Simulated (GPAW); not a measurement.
**MgAu in GPAW: convergence with plane-wave cutoff (eV)**

MgAu:

```
Au Mg
1.0
     3.25900    0.00000    0.00000
     0.00000    3.25900    0.00000
     0.00000    0.00000    3.25900
Au Mg
1 1
Direct
  0.00000 0.00000 0.00000
  0.50000 0.50000 0.50000
```

- Program: GPAW 26.7.0
- Task: convergence study
- Functional: PBE
- Potentials or basis: GPAW PAW data sets (gpaw-data 1.2.1)
- Cutoff: 300 eV
- Basis: pw
- k mesh: 8 × 8 × 8
- Occupations: fermi-dirac, width 0.05 eV
- Spin: no spin polarisation

These are the settings of the first run; the series varies plane-wave cutoff (eV), with any setting tied to it.

Hardware: 1 thread of Arm Neoverse V2, with other jobs on the host.

**Question.** The values tried are 300, 350, 400, 500, 600, 700, 800, 1000, 1200, loosest first. From which on does the energy stay within 1 meV/atom of the tightest run that finished?

**Answer.** From 1000 on.

| plane-wave cutoff (eV) | energy less the tightest run, at zero smearing (meV/atom) | pressure (GPa) | SCF cycles | CPU time (s) | peak memory (GiB) |
| --- | --- | --- | --- | --- | --- |
| 300 | 157.79 | 0.37 | 9 | 5.5 | 0.13 |
| 350 | 87.74 | 2.38 | 9 | 6.2 | 0.13 |
| 400 | 53.97 | 2.97 | 9 | 6.4 | 0.13 |
| 500 | 16.70 | 3.83 | 9 | 10 | 0.14 |
| 600 | 10.91 | 4.27 | 9 | 9.9 | 0.15 |
| 700 | 7.19 | 4.09 | 9 | 11 | 0.16 |
| 800 | 2.50 | 4.15 | 9 | 18 | 0.17 |
| 1000 | 0.07 | 4.31 | 9 | 20 | 0.19 |
| 1200 | 0.00 | 4.32 | 9 | 28 | 0.22 |

Against the tightest run, the pressure stays within 0.1 GPa from 1000 on. The tightest run that finished is the yardstick and may itself not be fully converged.

Caveat, for the tightest run too: with these Cu and Au data sets, volumes or pressures lay over 1.5 % or 2 GPa off other programs in two to four cells of ten. The run has no spin-orbit coupling, so splittings on Au are missing.
